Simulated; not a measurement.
NbH (I4/mmm); total moment held at 0.35 μB.

```
CELL_PARAMETERS angstrom
-1.60696 1.60696 1.98430
1.60696 -1.60696 1.98430
1.60696 1.60696 -1.98430
ATOMIC_POSITIONS crystal
Nb 0.00000 0.00000 0.00000
H 0.50000 0.50000 0.00000
```

The source of the geometry is a structure from the Materials Project; atoms and cell stay fixed.

Functional, mesh and filling: PBE, 14×14×14 k mesh, Fermi–Dirac smearing of 0.05 eV. PAW means the program on its default frozen-core files. Site moments are integrated in spheres about the atoms. Start moments (μB): Nb1 0.35.

The self-consistent cycle went as follows.

| iteration | Harris–Foulkes energy less the last (meV) | density residual (eV) | M (μB) | ∫|m| (μB) |
| --- | --- | --- | --- | --- |
| 1 | -873.080 | 2.4e+00 | 0.3500 | 0.3507 |
| 2 | -433.044 | 1.2e+00 | 0.3500 | 0.3513 |
| 3 | 2.368 | 3.9e-03 | 0.3500 | 0.3536 |
| 4 | -0.040 | 1.5e-04 | 0.3500 | 0.3539 |
| 5 | 0.001 | 1.1e-06 | 0.3500 | 0.3540 |
| 6 | 0.000 | 8.2e-08 | 0.3500 | 0.3540 |
| 7 | 0.000 | 1.4e-09 | 0.3500 | 0.3540 |
| 8 | 0.000 | 5.9e-11 | 0.3500 | 0.3540 |
| 9 | 0.000 | 2.2e-12 | 0.3500 | 0.3540 |

Site moments (μB): Nb1 0.13, H2 0.02. Cell moment 0.35 μB.

The runs typed with the search for lower states off end where their start leads. The magnetic state is the one that this cell and start allow. It needn't be the compound's measured order, which may need a larger cell or be absent.

Run time: the run behind this (2 atoms in its input) took 7.2 s of wall time on one thread of Arm Neoverse V2, with a peak memory of 0.36 GiB. Command: `dft run input.yaml --threads 1 --pin off --max-ram 3072MiB --backend cpu --events-out ev --progress --plain --runs-dir out`. The host was shared, so the time is rough. The program was a development build.
